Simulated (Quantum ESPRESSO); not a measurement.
The system is TiPd.

```
CELL_PARAMETERS angstrom
2.81471 0.00000 0.00000
0.00000 2.81471 0.00000
0.00000 0.00000 3.86576
ATOMIC_POSITIONS crystal
Pd 0.50000 0.50000 0.50000
Ti 0.00000 0.00000 0.00000
```

The cell comes from a database or a generator and needn't be the stable form of this composition.

- Program: Quantum ESPRESSO 7.5
- Task: single point
- Functional: PBEsol
- Potentials or basis: GBRV 1.5 PBEsol
- Cutoff: 612 eV
- Density cutoff: 4898 eV
- k mesh: 9 × 9 × 7
- Occupations: fermi-dirac, width 0.05 eV
- Spin: no spin polarisation

On this cell: pressure -4.0 GPa; largest force under 0.003 eV/Å; band gap on the k mesh none (metal or under the smearing width).

The same run follows on a disturbed copy (atoms moved at random, drawn with an rms of 0.05 Å):

```xyz
2
Lattice="2.8147 0.0000 0.0000 0.0000 2.8147 0.0000 0.0000 0.0000 3.8658" Properties=species:S:1:pos:R:3 pbc="T T T"
Pd    1.4393    1.3769    1.9332
Ti   -0.0116   -0.0211    0.0764
```

Problem. What changes?

Solution. The energy (extrapolated to zero smearing) moves by +9.9 meV/atom; pressure -3.5 GPa; largest force 0.467 eV/Å; band gap on the k mesh none (metal or under the smearing width).

Forces on the atoms (eV/Å):
```
Pd  -0.139  0.030  0.445
Ti   0.139 -0.030 -0.445
```

Stress tensor (GPa, compression positive):
```
-3.17 -0.01 -0.26
-0.01 -3.11  0.06
-0.26  0.06 -4.30
```

Of two timed runs behind this (PBEsol single point; inputs of 2 atoms), the shorter took 43 s of wall time and the longer 2.5 min, on 2 MPI ranks of Intel Xeon at 2.5 GHz (Skylake/Cascade Lake). Launch command of the longer: `OMP_NUM_THREADS=1 mpirun -n 2 pw.x -nk 2 -in pw.in > pw.out`. The hosts were shared with other jobs, which can slow a run.
